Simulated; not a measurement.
# Point defect: Mn on a Ga site in GaAs

Method: DFT LDA, scalar-relativistic, plane waves, PAW. Run with 420 eV cutoff, 3×3×3 k-mesh, Gaussian smearing of 0.02 eV, collinear spin.

Host crystal, relaxed:

```cif
data_structure
_symmetry_space_group_name_H-M 'P 1'
_symmetry_Int_Tables_number 1
_cell_length_a 3.9622
_cell_length_b 3.9622
_cell_length_c 3.9622
_cell_angle_alpha 60.000
_cell_angle_beta 60.000
_cell_angle_gamma 60.000
_cell_volume 43.98
loop_
_atom_site_label
_atom_site_type_symbol
_atom_site_fract_x
_atom_site_fract_y
_atom_site_fract_z
_atom_site_occupancy
Ga1 Ga 0.00000 0.00000 0.00000 1
As1 As 0.75000 0.75000 0.75000 1
```

Supercell of 16 atoms, rows in host cell vectors: 0 -2 2; 0 0 2; -2 0 2. Atoms relax at the host's cell from a start displaced at random by 0.06 Å near the defect, so other minima may exist. The cell is small, so energies carry finite-size errors of tenths of an eV. The host's Kohn–Sham gap is 0.49 eV.

Defect: Mn on a Ga site at (0.000, 0.000, 0.000) of the host cell, charge -1.

**Question.** Give the relaxed supercell.

**Answer.**
```
CELL_PARAMETERS angstrom
0.00000 5.60338 -5.60338
5.60338 5.60338 0.00000
5.60338 0.00000 -5.60338
ATOMIC_POSITIONS crystal
Mn 0.49572 0.00063 0.50284
Ga 0.50280 0.49579 0.50595
Ga 0.99392 0.00426 0.50600
Ga 0.99405 0.49713 0.50577
Ga 0.50276 0.00428 0.99772
Ga 0.50298 0.49574 0.99787
Ga 0.99414 0.00404 0.99871
Ga 0.99848 0.50029 0.00200
As 0.12409 0.12373 0.12759
As 0.12439 0.62559 0.12733
As 0.62115 0.12274 0.13384
As 0.62203 0.62566 0.12743
As 0.12714 0.12417 0.62586
As 0.12419 0.62583 0.62543
As 0.62090 0.12278 0.62480
As 0.62117 0.63149 0.62489
```
Around the defect: 1 As at 2.38 Å, 3 As at 2.39 Å. The run ended with a moment of 4.84 μB, which may not be the ground spin state.

Cost: 3 runs of about 32 core-minutes in all, on Intel Xeon Processor @ 2.70GHz (shared hosts).